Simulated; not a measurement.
# Calculated ¹⁷O NMR of the central transition for LiPH₂O₃

Cell: a computed structure from the Materials Project (it need not be an observed phase).

Space group Pna2_1 (No. 33); a = 11.1758, b = 5.1351, c = 5.2601 Å.

```csv
site,Wyckoff,site symmetry,x,y,z
Li,4a,1,0.4207,0.9811,0.2619
H5,4a,1,0.1606,0.9932,0.6187
H9,4a,1,0.6303,0.5654,0.1501
P,4a,1,0.3446,0.6849,0.7449
O17,4a,1,0.4282,0.8841,0.6274
O21,4a,1,0.1238,0.1624,0.5418
O22,4a,1,0.2109,0.7342,0.7059
```

One atom of each set is listed.

The numbers come from a DFT calculation (r2SCAN, plane waves and PAW, scalar-relativistic, 500 eV cutoff, Γ-centred 2×5×4 k-points, Fermi–Dirac smearing 0.02 eV).

¹⁷O has I = 5/2 and Q = -25.58 mb (Pyykkö 2018); at 21.1 T its Larmor frequency is ν₀ = 121.8 MHz. Only the quadrupole interaction is simulated: positions count from each site's isotropic chemical shift, and J coupling is left out, as are shift anisotropy and dipolar coupling, which fast spinning averages.

Problem. Simulate the second-order pattern (fast magic-angle spinning, Gaussian broadening 0.08 kHz) of site O17 (1 P at 1.52 Å, 2 Li at 1.96–1.99 Å).

Solution. The calculation gives C_Q = -5.10 MHz and η = 0.18, so ν_Q = 0.766 MHz and the centre of gravity lies at -10.6 ppm (-1.30 kHz).

offset (kHz), height and a bar:
```
   -3.378          0 
   -3.294          0 
   -3.211          4 #
   -3.127          7 ##
   -3.044          7 ##
   -2.960          7 ##
   -2.876          7 ##
   -2.793          7 ##
   -2.709          7 ##
   -2.626          8 ##
   -2.542          8 ##
   -2.458          8 ##
   -2.375          8 ##
   -2.291          8 ###
   -2.207         18 #####
   -2.124         43 #############
   -2.040         53 ################
   -1.957         71 #####################
   -1.873         89 ###########################
   -1.789         68 ####################
   -1.706         58 #################
   -1.622         53 ################
   -1.539         51 ###############
   -1.455         49 ###############
   -1.371         49 ###############
   -1.288         49 ###############
   -1.204         49 ###############
   -1.121         51 ###############
   -1.037         53 ################
   -0.953         56 #################
   -0.870         60 ##################
   -0.786         68 ####################
   -0.703         87 ##########################
   -0.619        100 ##############################
   -0.535         76 #######################
   -0.452         65 ###################
   -0.368         54 ################
   -0.285         17 #####
   -0.201          0 
   -0.117          0
```

At O17 V_zz points along its shortest bond, to P (within 2°).

The largest force is 0.5 eV/Å, so the atoms aren't at the calculated equilibrium and relaxing them would move these values.

Cost: the run behind this (28 atoms in its input) took 81 s on one thread of Intel Xeon Platinum 8488C (Sapphire Rapids). Launch command: `dft run input.yaml --threads 1 --pin off --max-ram 2560MiB --backend cpu --events-out ev --progress --plain --runs-dir out`. The host was shared, so the time is rough. The program was a development build.
